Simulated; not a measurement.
## WSe$_{2}$: stiffness from a series of strains

```xyz
6
Lattice="3.2900 0.0000 0.0000 -1.6450 2.8492 0.0000 0.0000 0.0000 12.9700" Properties=species:S:1:pos:R:3 pbc="T T T"
W     0.0000    1.8995    3.2425
W     1.6450    0.9497    9.7275
Se    0.0000    1.8995    8.0544
Se    1.6450    0.9497    1.5694
Se    0.0000    1.8995   11.4006
Se    1.6450    0.9497    4.9156
```

Atoms are numbered in the order listed.

The conventional cell has a = 3.290 Å, b = 3.290 Å, c = 12.970 Å, α = 90.00°, β = 90.00°, γ = 120.00°. W (atom 1) has 6 Se at 2.53 Å as nearest neighbours. Around Se (atom 3) lie 3 W at 2.53 Å.

The cell is COD entry 9009146, as deposited and not checked against the literature; nothing was relaxed.

No spin–orbit coupling, which matters for the heavy atoms here.

The calculation used an electronic-structure code, DFT, PBEsol, all-electron LAPW, scalar-relativistic.

Sampling and basis: a Γ-centred 11×11×3 k mesh, Fermi–Dirac smearing of 0.08 eV, basis error target 0.5 meV/atom, no spin polarisation.

The strain is applied along the Cartesian axes of the cell as listed (γ is the engineering shear, twice εxy = εyz = εzx). Fractional coordinates are held (clamped ions).

σ is the change of stress from the unstrained cell, whose pressure is -1.20 GPa (positive in compression); in σ tension is positive, so slopes are stress–strain coefficients at that pressure.

Only quantities that a quadratic follows smoothly over the whole series are listed; rougher ones are left out.

| γ | σxy (GPa) | σyz (GPa) |
| --- | --- | --- |
| -0.0300 | -2.67 | -4.09 |
| -0.0100 | -0.87 | -1.34 |
| 0.0000 | 0.00 | 0.00 |
| 0.0100 | 0.84 | 1.31 |
| 0.0200 | 1.66 | 2.60 |
| 0.0300 | 2.46 | 3.86 |

Question: Fit the series and read off the stiffness at zero strain.

Answer: Least-squares fits y = p0 + p1 x + p2 x² to the rows give σxy (GPa): p1 = 85.5, p2 = -110; σyz (GPa): p1 = 133, p2 = -130.

Question: One run, at γ = -0.0200, is withheld. Predict its row.

Answer: The fits give -1.76, -2.70; the run gave -1.76, -2.70.

Run times: 7 timed runs behind this (inputs of 6 atoms) took 91 s to 9.9 min of wall time each (median 9.2 min), on 2 threads of Arm Neoverse V2 or Intel Xeon 6975P-C (Granite Rapids). Launch command: `dft run input.yaml --threads 2 --pin off --max-ram 8192MiB --backend cpu --events-out ev --progress --plain --runs-dir out`. The hosts were shared with other jobs. The program was a development build.
